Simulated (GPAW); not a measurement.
# HfS2 (P-3m1) in GPAW: further runs

One crystal, HfS2, is run at these levels: AM05, RPBE, C09-vdW, LDA; tasks: band structure.

Program: GPAW 26.7.0. These are calculated values, not measurements. Logs are shortened: lines on timing, memory, paths and dates and some standing lists are left out, and cuts for length are marked. The log counts tension as positive stress, the text compression.

**What was measured.**

“Stress-Tuned Optical Transitions in Layered 1T-MX2 (M=Hf, Zr, Sn; X=S, Se) Crystals”, 2022, pmc:9565717 quotes, for a bulk crystal of HfS2: band gap 1.96 eV (indirect).

“Stress-Tuned Optical Transitions in Layered 1T-MX2 (M= Hf, Zr, Sn; X= S, Se) Crystals”, 2022, arxiv:2210.12074 quotes, for a bulk crystal of HfS2: band gap 1.96 eV (indirect).

The runs below are set against these values where they give the same quantity.

## 1. Starting point

The structure is trigonal, space group P-3m1 (No. 164). The conventional cell has a = 3.640 Å, b = 3.640 Å, c = 6.056 Å, α = 90.00°, β = 90.00°, γ = 120.00°. Around Hf (site symmetry -3m) lie 6 S at 2.54 Å. S (site symmetry 3m) has 3 Hf at 2.54 Å as nearest neighbours.

The cell is a database's computed one.

## 2. Band structure, AM05, spin-orbit coupling, no magnetisation

Input file run.py:

```python
import numpy as np
from ase.dft.bandgap import bandgap
from ase.io import read, write
from ase.units import GPa
from gpaw import GPAW, PW, setup_paths
from gpaw.spinorbit import soc_eigenstates

setup_paths.insert(0, '.')

atoms = read('HfS2.cif')

calc = GPAW(mode=PW(600),
            xc='AM05',
            kpts={'size': (6, 6, 3), 'gamma': True},
            occupations={'name': 'fermi-dirac', 'width': 0.05},
            nbands=24,
            convergence={'density': 1e-05, 'energy': 1e-05},
            maxiter=150,
            txt='gpaw.txt')
atoms.calc = calc
energy = atoms.get_potential_energy()
forces = atoms.get_forces()
stress = atoms.get_stress()
calc.write('gs.gpw')
write('result.traj', atoms)
print(f'Energy: {energy:.6f} eV')
print('Forces (eV/A):')
print(forces.round(4))
print('Stress (GPa):', (stress / GPa).round(3))
print('Fermi level:', round(calc.get_fermi_level(), 4), 'eV')
print(f'Gap: {bandgap(calc)[0]:.4f} eV, direct: {bandgap(calc, direct=True)[0]:.4f} eV')

path = atoms.cell.bandpath('GMKGALHA,LM,KH', npoints=80, eps=1e-4)
bs_calc = calc.fixed_density(kpts=path, symmetry='off', nbands=38,
                             convergence={'bands': 'CBM+6.0', 'eigenstates': 1e-6}, txt='bands.txt')
bs = bs_calc.band_structure()
bs.write('bs.json')
print(f'Gap on the path: {bandgap(bs_calc)[0]:.4f} eV')

soc = soc_eigenstates(bs_calc, theta=90, phi=45)
np.savetxt('soc_bands.dat', soc.eigenvalues(), fmt='%.4f')
mesh = soc_eigenstates('gs.gpw', theta=90, phi=45)
np.savetxt('soc_mesh.dat', mesh.eigenvalues(), fmt='%.4f')
print('Fermi level with spin-orbit coupling:', round(mesh.fermi_level, 4), 'eV')
```

Input file HfS2.cif:

```cif
data_HfS2
_cell_length_a 3.63966418
_cell_length_b 3.63966418
_cell_length_c 6.05556247
_cell_angle_alpha 90.00000000
_cell_angle_beta 90.00000000
_cell_angle_gamma 120.00000000
_space_group_name_H-M_alt 'P-3m1'
_space_group_name_Hall '-P 3 2"'
_space_group_IT_number 164
loop_
_space_group_symop_operation_xyz
'x,y,z'
'-x,-y,-z'
'-y,x-y,z'
'y,-x+y,-z'
'-x+y,-x,z'
'x-y,x,-z'
'y,x,-z'
'-y,-x,z'
'x-y,-y,-z'
'-x+y,y,z'
'-x,-x+y,-z'
'x,x-y,z'
loop_
_atom_site_label
_atom_site_type_symbol
_atom_site_symmetry_multiplicity
_atom_site_Wyckoff_symbol
_atom_site_fract_x
_atom_site_fract_y
_atom_site_fract_z
_atom_site_occupancy
Hf1 Hf 1 a 0.0000000000 0.0000000000 0.0000000000 1
S1 S 2 d 0.3333333333 0.6666666667 0.2360479500 1
```

Potentials or basis: PAW data sets generated in the run's folder for this functional, pw.

Launch:

```console
gpaw-setup -f AM05 Hf S
OMP_NUM_THREADS=1 python run.py
```

gpaw.txt:

```text
__  _  _
 | _ |_)|_||  |
 |__||  | ||/\| - 26.7.0

Input parameters:
  mode=PW(ecut=600.0),
  convergence={'density': 1e-05, 'energy': 1e-05},
  kpts=MonkhorstPack(size=(6, 6, 3), gamma=True),
  maxiter=150,
  nbands=24,
  occupations=Occupations(name='fermi-dirac', width=0.05),
  xc=XC(name='AM05')

Diagonalizing LCAO Hamiltonian
Converting LCAO to pw mode

            S

        S

       Hf

Atoms  # Å, Bohr magnetons
|   | symbol |         x |        y |        z |    initial magnetic moments |
|---|--------|-----------|----------|----------|-----------------------------|
| 0 |     Hf |  0.000000 | 0.000000 | 0.000000 | ( 0.0000,  0.0000,  0.0000) |
| 1 |      S | -0.000000 | 2.101361 | 1.429403 | ( 0.0000,  0.0000,  0.0000) |
| 2 |      S |  1.819832 | 1.050681 | 4.626159 | ( 0.0000,  0.0000,  0.0000) |

Unit cell  # Å
| periodic |         x |        y |        z |  lengths |     angles |
|----------|-----------|----------|----------|----------|------------|
|      yes |  3.639664 | 0.000000 | 0.000000 | 3.639664 |  90.000000 |
|      yes | -1.819832 | 3.152042 | 0.000000 | 3.639664 |  90.000000 |
|      yes |  0.000000 | 0.000000 | 6.055562 | 6.055562 | 120.000000 |

Number of symmetries: 12
Symmetry operations  # r_c * U_cc + t_c -> r_c
|    | kind |            matrix            |
|----|------|------------------------------|
|  0 |  σ   |  1, 1, 0,  0,-1, 0,  0, 0, 1 |
|  1 |  S6  |  1, 1, 0, -1, 0, 0,  0, 0,-1 |
|  2 |  E   |  1, 0, 0,  0, 1, 0,  0, 0, 1 |
|  3 |  C2  |  1, 0, 0, -1,-1, 0,  0, 0,-1 |
|  4 |  C2  |  0, 1, 0,  1, 0, 0,  0, 0,-1 |
|  5 |  C3  |  0, 1, 0, -1,-1, 0,  0, 0, 1 |
|  6 |  S6  |  0,-1, 0,  1, 1, 0,  0, 0,-1 |
|  7 |  σ   |  0,-1, 0, -1, 0, 0,  0, 0, 1 |
|  8 |  σ   | -1, 0, 0,  1, 1, 0,  0, 0, 1 |
|  9 |  i   | -1, 0, 0,  0,-1, 0,  0, 0,-1 |
| 10 |  C3  | -1,-1, 0,  1, 0, 0,  0, 0, 1 |
| 11 |  C2  | -1,-1, 0,  0, 1, 0,  0, 0,-1 |

BZ-sampling:
  Number of BZ points: 108
  Number of IBZ points: 17

  Monkhorst-Pack size: [6, 6, 3]
  Monkhorst-Pack shift: [0.08333333333333333, 0.08333333333333333, 0.0]

K-points  # in reciprocal-cell coordinates
|     |                                coordinates |     weight |
|-----|--------------------------------------------|------------|
|   0 | (  0.00000000,   0.00000000,   0.00000000) | 0.00925926 |
|   1 | (  0.00000000,   0.00000000,   0.33333333) | 0.01851852 |
|   2 | (  0.16666667,   0.00000000,  -0.33333333) | 0.05555556 |
|   3 | (  0.16666667,   0.00000000,   0.00000000) | 0.05555556 |
|   4 | (  0.16666667,   0.00000000,   0.33333333) | 0.05555556 |
|   5 | (  0.33333333,  -0.16666667,   0.00000000) | 0.05555556 |
|   6 | (  0.33333333,  -0.16666667,   0.33333333) | 0.11111111 |
|   7 | (  0.33333333,   0.00000000,  -0.33333333) | 0.05555556 |
|   8 | (  0.33333333,   0.00000000,   0.00000000) | 0.05555556 |
|   9 | (  0.33333333,   0.00000000,   0.33333333) | 0.05555556 |
| ... |                                            |            |
|  16 | (  0.50000000,   0.50000000,   0.33333333) | 0.05555556 |

Plane wave coefficients: 2331
Cutoff: 600.0 eV

Spin-components: 1 (collinear spins)
Bands:           24
Projectors:      16
Spin-degeneracy: 2
Datatype:        complex128

Parallelization:
  kpt:    1
  domain: 1
  band:   1

Density:
  Valence electrons: 24.0
  Components: 1
  Grid points: [21 21 35]
  Charge: 0.0  # |e|

Potential:
  Grid points: [21 21 35]

species:
  Hf:
    name:    Hafnium
    Z:       72.0
    valence: 12
    core:    60
    charge:  0.0  # [|e|]
    compensation charges:
      type: gauss
      rc: 0.41  # [Å]
      lmax: 2
    cutoffs:
      filter: 2.36  # [Å]
      core: 4.02  # [Å]
    projectors
    | kind |    occ | energy [eV] | rcut [Å] |
    |------|--------|-------------|----------|
    |   5s |  2.000 |     -66.868 |    1.397 |
    |   6s |  2.000 |      -5.050 |    1.397 |
    |   5p |  6.000 |     -35.616 |    1.307 |
    |   6p |  0.000 |      -1.329 |    1.307 |
    |   5d |  2.000 |      -2.680 |    1.334 |
    |    d |        |      24.531 |    1.334 |

    Using partial waves for Hf as LCAO basis

  S:
    name:    Sulfur
    Z:       16.0
    valence: 6
    core:    10
    charge:  0.0  # [|e|]
    compensation charges:
      type: gauss
      rc: 0.24  # [Å]
      lmax: 2
    cutoffs:
      filter: 1.77  # [Å]
      core: 1.66  # [Å]
    projectors
    | kind |    occ | energy [eV] | rcut [Å] |
    |------|--------|-------------|----------|
    |   3s |  2.000 |     -17.141 |    0.974 |
    |   3p |  4.000 |      -6.951 |    0.979 |
    |    s |        |      10.071 |    0.974 |
    |    p |        |      20.260 |    0.979 |
    |    d |        |       0.000 |    0.900 |

    Using partial waves for S as LCAO basis

Reference energy: -431306.599409  # eV

eigensolver:
  PPCG
  Converge bands: occupied
  niter=2

density mixing:
  MSR1-Mixer
  Pratt-step length: 0.05
  Maximum mixing coefficient: 0.75
  Old densities: 10
  SVD Regularization: 0.005
  Good broyden scale: 1.0
  Trust region scale: 1.0
  Backstep threshold: 4.0
  History deletion threshold: 6.0
  Fourier metric: weight=20.0, sigma=0.015

occupation numbers:
  Fermi-Dirac:
    width: 0.0500  # eV

poisson solver:
  ecut: 4800.0  # eV

xc functional:
  name: AM05 with 2 nearest neighbor stencil

convergence criteria:
[... 6 lines left out ...]
|iter     | |      energy | eigst |  dens |
|---------|-|-------------|-------|-------|
|iter:   1| |  -21.644668 | -0.03 |       |
|iter:   2| |  -21.470786 | -1.89 | -1.03 |
|iter:   3| |  -20.865117 | -1.32 | -1.08 |
|iter:   4| |  -20.857057 | -2.50 | -1.59 |
|iter:   5| |  -20.850545 | -3.32 | -1.84 |
|iter:   6| |  -20.849734 | -3.75 | -2.10 |
|iter:   7| |  -20.849741 | -5.54 | -3.30 |
|iter:   8| |  -20.849743c| -6.91 | -3.73 |
|iter:   9| |  -20.849743c| -7.97c| -4.56 |
|iter:  10| |  -20.849743c| -8.83c| -5.44c|

Converged in 10 steps
Energy contributions relative to reference atoms: (reference = -431306.599409)

Energy contributions:
  Kinetic:          18.847426
  Coulomb:         -21.703501
  Zero:             -0.227041
  External:          0.000000
  Xc:              -17.766626
  Entropy:          -0.000001
  Spinorbit:         0.000000
  ----------------------------
  Free energy:     -20.849743
  Extrapolated:    -20.849743

dipole moment: (-6.612136, -11.452556, -22.002141)  # |e|*Ang

Fermi level: 5.360
Eigenvalues  # (at kpt = [0.000, 0.000, 0.000])
| band index |      eig [eV] | occ [0-2] |
|------------|---------------|-----------|
|          0 |       -57.104 |     2.000 |
|        ... |               |           |
|          4 |        -8.178 |     2.000 |
|          5 |        -6.512 |     2.000 |
|          6 |         0.221 |     2.000 |
|          7 |         2.028 |     2.000 |
|          8 |         2.028 |     2.000 |
|          9 |         4.726 |     2.000 |
[... 8 lines left out ...]
|         18 |        10.591 |     0.000 |
|         19 |        14.326 |     0.000 |
|        ... |               |           |
|         23 |        18.865 |     0.000 |

Gap: 1.203 eV
Transition (v -> c):
  (s=0, k=0, n=11, [0.00, 0.00, 0.00]) -> (s=0, k=16, n=12, [0.50, 0.50, 0.33])
Direct/indirect transitions are different
Direct gap: 1.908 eV
Transition at: (s=0, k=7, n=11, [0.33, 0.00, -0.33])

Forces  # eV/Ang
|        x |        y |        z |
|----------|----------|----------|
| -0.00000 |  0.00000 |  0.00000 |  # Hf   0
|  0.00000 | -0.00000 | -0.06105 |  # S    1
| -0.00000 |  0.00000 |  0.06105 |  # S    2

Stress tensor  # eV/Ang^3
|         x |         y |         z |
|-----------|-----------|-----------|
|  0.009540 | -0.000000 |  0.000000 |
| -0.000000 |  0.009540 | -0.000000 |
|  0.000000 | -0.000000 | -0.001814 |

# Writing to gs.gpw (mode='')
```

It took 91 s on 1 thread of Arm Neoverse V1, shared host; peak memory 0.38 GiB.

What came out:

```yaml
Free_energy: -20.8497 eV
Pressure: -0.9 GPa
Largest_force: 0.061 eV/Å
Band_gap_on_the_k_mesh: 1.10 eV, indirect (least direct gap 1.84 eV)
Band_gap_along_the_path: 1.05 eV, indirect (least direct gap 1.84 eV)
```

Forces in eV/Å, atoms in the order of the input:
```
Hf   0.000  0.000  0.000
S    0.000  0.000 -0.061
S    0.000  0.000  0.061
```

Levels at the corners of the path, in eV from the valence-band top:
```
point  band 20  band 21  band 22  band 23  band 24  band 25  band 26  band 27  band 28  band 29
    Γ    -0.23    -0.05    -0.05     0.00     0.00     1.84     1.84     1.89     1.89     2.62
    M    -2.45    -1.81    -1.81    -1.24    -1.24     1.20     1.20     3.77     3.77     4.06
    K    -2.13    -2.06    -2.06    -1.63    -1.63     2.47     2.47     3.49     3.49     3.75
    Γ    -0.23    -0.05    -0.05     0.00     0.00     1.84     1.84     1.89     1.89     2.62
    A    -1.66    -0.25    -0.25    -0.09    -0.09     1.83     1.83     1.86     1.86     2.86
    L    -2.34    -1.18    -1.18    -0.87    -0.87     1.05     1.05     3.79     3.79     4.07
    H    -2.05    -1.82    -1.82    -1.81    -1.81     2.62     2.62     3.21     3.21     3.45
    A    -1.66    -0.25    -0.25    -0.09    -0.09     1.83     1.83     1.86     1.86     2.86
    L    -2.34    -1.18    -1.18    -0.87    -0.87     1.05     1.05     3.79     3.79     4.07
    M    -2.45    -1.81    -1.81    -1.24    -1.24     1.20     1.20     3.77     3.77     4.06
    K    -2.13    -2.06    -2.06    -1.63    -1.63     2.47     2.47     3.49     3.49     3.75
    H    -2.05    -1.82    -1.82    -1.81    -1.81     2.62     2.62     3.21     3.21     3.45
```

Caveat: spin-orbit coupling was added after a scalar SCF, so levels and gaps hold it while energy, forces, pressure and moments don't; this program's spin-orbit splittings come out too wide for heavy elements; this functional lacks dispersion, which binds the layers, so the pressure and a relaxed spacing across them are unreliable.

## 3. Band structure, RPBE, spin-orbit coupling, no magnetisation

Edit run.py of step 2 so:

```diff
@@ -4,6 +4,4 @@
 from ase.units import GPa
-from gpaw import GPAW, PW, setup_paths
+from gpaw import GPAW, PW
 from gpaw.spinorbit import soc_eigenstates
-
-setup_paths.insert(0, '.')
 
@@ -12,3 +10,3 @@
 calc = GPAW(mode=PW(600),
-            xc='AM05',
+            xc='RPBE',
             kpts={'size': (6, 6, 3), 'gamma': True},
@@ -32,3 +30,3 @@
 
-path = atoms.cell.bandpath('GMKGALHA,LM,KH', npoints=80, eps=1e-4)
+path = atoms.cell.bandpath('GMKGALHA,LM,KH', npoints=60, eps=1e-4)
 bs_calc = calc.fixed_density(kpts=path, symmetry='off', nbands=38,
@@ -39,5 +37,5 @@
 
-soc = soc_eigenstates(bs_calc, theta=90, phi=45)
+soc = soc_eigenstates(bs_calc, theta=0, phi=0)
 np.savetxt('soc_bands.dat', soc.eigenvalues(), fmt='%.4f')
-mesh = soc_eigenstates('gs.gpw', theta=90, phi=45)
+mesh = soc_eigenstates('gs.gpw', theta=0, phi=0)
 np.savetxt('soc_mesh.dat', mesh.eigenvalues(), fmt='%.4f')
```

Input file HfS2.cif:

```cif
data_HfS2
_cell_length_a 3.63966418
_cell_length_b 3.63966418
_cell_length_c 6.05556247
_cell_angle_alpha 90.00000000
_cell_angle_beta 90.00000000
_cell_angle_gamma 120.00000000
_space_group_name_H-M_alt 'P1'
_space_group_name_Hall 'P 1'
_space_group_IT_number 1
loop_
_space_group_symop_operation_xyz
'x,y,z'
loop_
_atom_site_label
_atom_site_type_symbol
_atom_site_symmetry_multiplicity
_atom_site_Wyckoff_symbol
_atom_site_fract_x
_atom_site_fract_y
_atom_site_fract_z
_atom_site_occupancy
Hf1 Hf 1 a 0.0000000000 0.0000000000 0.0000000000 1
S1 S 1 a 0.3333333333 0.6666666667 0.2360479500 1
S2 S 1 a 0.6666666667 0.3333333333 0.7639520500 1
```

Potentials or basis: the program's PAW data sets (release 1.2.1) made for this functional, pw.

Launch:

```console
OMP_NUM_THREADS=1 python run.py
```

It took 48 s on 1 thread of Intel Xeon Platinum 8488C (Sapphire Rapids), shared host; peak memory 0.33 GiB.

The run converged. Its results:

| Property | Result |
| --- | --- |
| Free energy | -19.3932 eV |
| Pressure | 4.5 GPa |
| Largest force | 0.364 eV/Å |
| Band gap on the k mesh | 1.25 eV, indirect (least direct gap 1.98 eV) |
| Band gap along the path | 1.20 eV, indirect (least direct gap 1.98 eV) |

Forces in eV/Å, atoms in the order of the input:
```
Hf   0.000  0.000  0.000
S    0.000  0.000  0.364
S    0.000  0.000 -0.364
```

Stress tensor (GPa, compression positive):
```
4.34 0.00 0.00
0.00 4.34 0.00
0.00 0.00 4.89
```

Levels at the corners of the path, in eV from the valence-band top:
| point | band 22 | band 23 | band 24 | band 25 | band 26 | band 27 |
| --- | --- | --- | --- | --- | --- | --- |
| Γ | -0.05 | 0.00 | 0.00 | 1.98 | 1.98 | 2.02 |
| M | -1.77 | -1.22 | -1.22 | 1.34 | 1.34 | 3.91 |
| K | -2.02 | -1.60 | -1.60 | 2.63 | 2.63 | 3.60 |
| Γ | -0.05 | 0.00 | 0.00 | 1.98 | 1.98 | 2.02 |
| A | -0.24 | -0.09 | -0.09 | 1.97 | 1.97 | 1.99 |
| L | -1.16 | -0.85 | -0.85 | 1.20 | 1.20 | 3.92 |
| H | -1.79 | -1.78 | -1.78 | 2.77 | 2.77 | 3.35 |
| A | -0.24 | -0.09 | -0.09 | 1.97 | 1.97 | 1.99 |
| L | -1.16 | -0.85 | -0.85 | 1.20 | 1.20 | 3.92 |
| M | -1.77 | -1.22 | -1.22 | 1.34 | 1.34 | 3.91 |
| K | -2.02 | -1.60 | -1.60 | 2.63 | 2.63 | 3.60 |
| H | -1.79 | -1.78 | -1.78 | 2.77 | 2.77 | 3.35 |

Caveat: spin-orbit coupling was added after a scalar SCF, so levels and gaps hold it while energy, forces, pressure and moments don't; this program's spin-orbit splittings come out too wide for heavy elements; this functional lacks dispersion, which binds the layers, so the pressure and a relaxed spacing across them are unreliable.

## 4. Band structure, C09-vdW, spin-orbit coupling, no magnetisation

Edit run.py of step 3 so:

```diff
@@ -3,3 +3,2 @@
 from ase.io import read, write
-from ase.units import GPa
 from gpaw import GPAW, PW
@@ -7,6 +6,6 @@
 
-atoms = read('HfS2.cif')
+atoms = read('POSCAR')
 
 calc = GPAW(mode=PW(600),
-            xc='RPBE',
+            xc={'name': 'C09-vdW', 'backend': 'libvdwxc'},
             kpts={'size': (6, 6, 3), 'gamma': True},
@@ -20,3 +19,2 @@
 forces = atoms.get_forces()
-stress = atoms.get_stress()
 calc.write('gs.gpw')
@@ -26,3 +24,2 @@
 print(forces.round(4))
-print('Stress (GPa):', (stress / GPa).round(3))
 print('Fermi level:', round(calc.get_fermi_level(), 4), 'eV')
@@ -30,3 +27,3 @@
 
-path = atoms.cell.bandpath('GMKGALHA,LM,KH', npoints=60, eps=1e-4)
+path = atoms.cell.bandpath('GMKGALHA,LM,KH', npoints=80, eps=1e-4)
 bs_calc = calc.fixed_density(kpts=path, symmetry='off', nbands=38,
@@ -37,5 +34,5 @@
 
-soc = soc_eigenstates(bs_calc, theta=0, phi=0)
+soc = soc_eigenstates(bs_calc, theta=90, phi=45)
 np.savetxt('soc_bands.dat', soc.eigenvalues(), fmt='%.4f')
-mesh = soc_eigenstates('gs.gpw', theta=0, phi=0)
+mesh = soc_eigenstates('gs.gpw', theta=90, phi=45)
 np.savetxt('soc_mesh.dat', mesh.eigenvalues(), fmt='%.4f')
```

Input file POSCAR:

```
HfS2
1.0
    3.6396641800      0.0000000000      0.0000000000
   -1.8198320900      3.1520416411      0.0000000000
    0.0000000000      0.0000000000      6.0555624700
Hf S
1 2
Direct
    0.0000000000      0.0000000000      0.0000000000
    0.3333333333      0.6666666667      0.2360479500
    0.6666666667      0.3333333333      0.7639520500
```

Potentials or basis: GPAW PAW data sets (gpaw-data 1.2.1), pw.

Launch:

```console
OMP_NUM_THREADS=1 python run.py
```

Wall time 63 s (1 thread of Intel Xeon Platinum 8488C (Sapphire Rapids), shared host); peak memory 0.4 GiB.

It converged, with:

| Property | Result |
| --- | --- |
| Free energy | 96.3677 eV |
| Largest force | 0.254 eV/Å |
| Band gap on the k mesh | 1.12 eV, indirect (least direct gap 1.84 eV) |
| Band gap along the path | 1.06 eV, indirect (least direct gap 1.84 eV) |

Forces on the atoms (eV/Å):
```
Hf   0.000  0.000  0.000
S    0.000  0.000  0.254
S    0.000  0.000 -0.254
```

Levels at the corners of the path, in eV from the valence-band top:
```
point  band 21  band 22  band 23  band 24  band 25  band 26  band 27  band 28
    Γ    -0.06    -0.06     0.00     0.00     1.84     1.84     1.89     1.89
    M    -1.82    -1.82    -1.24    -1.24     1.22     1.22     3.75     3.75
    K    -2.06    -2.06    -1.63    -1.63     2.46     2.46     3.48     3.48
    Γ    -0.06    -0.06     0.00     0.00     1.84     1.84     1.89     1.89
    A    -0.25    -0.25    -0.09    -0.09     1.83     1.83     1.86     1.86
    L    -1.17    -1.17    -0.86    -0.86     1.06     1.06     3.77     3.77
    H    -1.81    -1.81    -1.80    -1.80     2.62     2.62     3.20     3.20
    A    -0.25    -0.25    -0.09    -0.09     1.83     1.83     1.86     1.86
    L    -1.17    -1.17    -0.86    -0.86     1.06     1.06     3.77     3.77
    M    -1.82    -1.82    -1.24    -1.24     1.22     1.22     3.75     3.75
    K    -2.06    -2.06    -1.63    -1.63     2.46     2.46     3.48     3.48
    H    -1.81    -1.81    -1.80    -1.80     2.62     2.62     3.20     3.20
```

Caveat: spin-orbit coupling was added after a scalar SCF, so levels and gaps hold it while energy, forces, pressure and moments don't; this program's spin-orbit splittings come out too wide for heavy elements; the PAW data sets were made with another functional, which shifts forces and pressure a little.

(Continued in part 2 of 2.)
